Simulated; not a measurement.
# Ni: checking an input

The cell (1 atom) is Ni as a measured crystal structure (space group Fm-3m). Source: COD entry 9012990, which need not be the ambient phase.

Theory: DFT, PBE, PAW, plane waves, scalar-relativistic.

```yaml
crystal:
  lattice:
    - [0.0, 1.76805, 1.76805]
    - [1.76805, 0.0, 1.76805]
    - [1.76805, 1.76805, 0.0]
  atoms:
    - { symbol: Ni, position: [0.0, 0.0, 0.0], spin: 2.0 }
magnetization:
  spin_polarized: true
hamiltonian:
  xc: pbe
  pseudopotentials: { kind: paw }
basis:
  ecutwfc: 420
kpoints:
  mp_grid: { grid: [13, 13, 13] }
scf:
  occupations: { method: fermi_dirac, width: 0.1 }
  lower_state_search: "off"
  n_extra_bands: 0
  max_iter: 70
output:
  forces: true
  stress: true
```

A small moment in a metal is sensitive to the mesh and the smearing. With one magnetic atom in the cell its copies can only be parallel; orders in a larger cell may lie lower. Only one magnetic start was run, with no search, so the state need not be the lowest.

Launched as:
```sh
dft run input.yaml --threads 2 --pin off --max-ram 5120MiB --backend cpu --events-out ev --progress --plain --runs-dir out
```

Machine: 2 threads of AMD EPYC 7R43 64-Core Processor (Zen 3), on a shared host.

Q: Does the program run this input?

A: No, it refuses it: inconsistent input (scf.n_extra_bands): n_bands = 9 cannot host the net starting moment |Σ_I m_I| = 2.0000 μB: with N_el = 18 the majority spin channel must hold (N_el + |M|)/2 = 10.0000 electrons at no more than one per band — at least 10 bands (9 bands cap the reachable moment at 2·n_bands − N_el = 0.0000 μB) [...]

Q: What has to change?

A: The setting at fault is “0 bands beyond the filled ones”: with Fermi–Dirac smearing of 0.1 eV and the automatic number of bands the same cell converges in 10 iterations, spin-polarised, site moments Ni1 0.67 μB, total 0.63 μB per cell, no gap on the k-mesh. Changes that cure it: 12 bands beyond the filled ones (10 iterations).
